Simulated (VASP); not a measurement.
**LiBr under changes of volume**

One of the cells (21.228 Å³/atom); the others are scaled copies at fixed shape and fractional positions:

```
Br Li
1.0
     0.00000    2.76887    2.76887
     2.76887    0.00000    2.76887
     2.76887    2.76887    0.00000
Br Li
1 1
Direct
  0.50000 0.50000 0.50000
  0.00000 0.00000 0.00000
```

```yaml
Program: VASP 6.6.1
Functional: PBE
Potentials_or_basis: VASP PAW PBE potentials, release 64 (Br, Li_sv)
Cutoff: 520 eV
k_mesh: 8 × 8 × 8
Occupations: fermi-dirac, width 0.05 eV
Spin: no spin polarisation
```

```csv
volume (Å³/atom),energy over the lowest point (meV/atom),gap on the mesh (eV)
19.563,?,?
19.979,3.35,5.13
20.395,0.76,5.04
21.228,0.00,4.86
21.644,1.53,4.78
22.060,4.18,4.71
```

Q: What does the run at 19.563 Å³/atom give?

A: Energy over the lowest point 7.63 meV/atom; gap on the mesh 5.23 eV.

Worked out: A Birch-Murnaghan fit of order 3 (a polynomial in V^(-2/3)) to the other rows has its minimum at 20.92 Å³/atom with B0 = V·E''(V) = 26 GPa and B' = 4.3. It gives 7.63 meV/atom at 19.563 Å³/atom, against the run's 7.63. A straight line through the other rows of the gap, of slope -4.29 eV per unit of ln V (its deformation potential), extrapolates to 5.22 eV, against the run's 5.23.

Energies are extrapolated to zero smearing.

Caveats: the cutoff is under 1.25 times the usual one of these potentials, so pressure, stress and relaxed cells hold a basis-set (Pulay) error.

Spin-orbit coupling on Br is left out.

Run times: 6 timed runs behind this (PBE equation of state; inputs of 2 atoms) needed 10 to 13 s of wall time each (median 11 s), on one MPI rank of Intel Xeon 6975P-C (Granite Rapids). Launch command: `mpirun -np 1 vasp_std > vasp.out`. The hosts were shared with other jobs, which can slow a run.
